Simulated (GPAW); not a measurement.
Set up this calculation in GPAW 26.7.0, as an ASE script.

```
Task                : relaxation of cell and atoms
Functional          : revPBE
Dispersion          : D4
Potentials or basis : the program's PAW data sets (release 1.2.1) made for this functional
Cutoff              : 800 eV
Basis               : pw
k mesh              : 7 × 7 × 4
Occupations         : fermi-dirac, width 0.05 eV
Spin                : no spin polarisation
Maxiter             : 150
Optimizer           : BFGS
Fmax                : 0.01 eV/Å
Max steps           : 60
```

The structure of GaN lies in GaN.cif:

```cif
data_GaN
_cell_length_a 3.18000000
_cell_length_b 3.18000000
_cell_length_c 5.16600000
_cell_angle_alpha 90.00000000
_cell_angle_beta 90.00000000
_cell_angle_gamma 120.00000000
_space_group_name_H-M_alt 'P6_3mc'
_space_group_name_Hall 'P 6c -2c'
_space_group_IT_number 186
loop_
_space_group_symop_operation_xyz
'x,y,z'
'x-y,x,z+1/2'
'-y,x-y,z'
'-x,-y,z+1/2'
'-x+y,-x,z'
'y,-x+y,z+1/2'
'y,x,z+1/2'
'x,x-y,z'
'x-y,-y,z+1/2'
'-y,-x,z'
'-x,-x+y,z+1/2'
'-x+y,y,z'
loop_
_atom_site_label
_atom_site_type_symbol
_atom_site_symmetry_multiplicity
_atom_site_Wyckoff_symbol
_atom_site_fract_x
_atom_site_fract_y
_atom_site_fract_z
_atom_site_occupancy
Ga1 Ga 2 b 0.6666666667 0.3333333333 0.5000000000 1
N1 N 2 b 0.6666666667 0.3333333333 0.8750000000 1
```

These files were run (other wordings do the same):

run.py

```python
from ase.calculators.mixing import SumCalculator
from ase.filters import FrechetCellFilter
from ase.io import read, write
from ase.optimize import BFGS
from dftd4.ase import DFTD4
from gpaw import GPAW, PW

atoms = read('GaN.cif')

calc = GPAW(mode=PW(800),
            xc='revPBE',
            kpts={'size': (7, 7, 4), 'gamma': True},
            occupations={'name': 'fermi-dirac', 'width': 0.05},
            nbands=18,
            convergence={'density': 1e-05, 'energy': 1e-05},
            maxiter=150,
            txt='gpaw.txt')
atoms.calc = SumCalculator([calc, DFTD4(method='revpbe')])
opt = BFGS(FrechetCellFilter(atoms), trajectory='relax.traj', logfile='-')
done = opt.run(fmax=0.01, steps=60)
calc.write('gs.gpw')
write('result.traj', atoms)
print('Converged:', done)
print('Cell:', atoms.cell.cellpar().round(4))
print('Volume:', round(atoms.get_volume(), 4))
print(atoms.get_scaled_positions().round(5))
```

Potentials or basis: the program's PAW data sets (release 1.2.1) made for this functional, pw.

Launch:

```sh
$ OMP_NUM_THREADS=1 python run.py
```

It gave:

The relaxed volume is 11.67 Å³/atom. The relaxed cell is a = 3.212 Å, b = 3.212 Å, c = 5.225 Å, α = 90.00°, β = 90.00°, γ = 120.00° and the space group after relaxing (to 0.05 Å) is P6_3mc (No. 186). The energy gained by relaxing is 9.1 meV/atom. The ionic steps are 6 and the pressure after relaxing is 0.0 GPa. The largest force after relaxing is 0.004 eV/Å and the band gap on the k mesh is 1.90 eV, direct. The dispersion energy per atom is -0.706 eV.

Caveat: the data sets keep Ga 3d, Li 1s and Be 1s frozen, and some such compounds lay over 1.5 % in volume off other programs; the real-space grid changes only in steps as the cell moves.

Run time: 4 min on 1 thread of Arm Neoverse V1, on a shared host, peak memory 0.33 GiB.
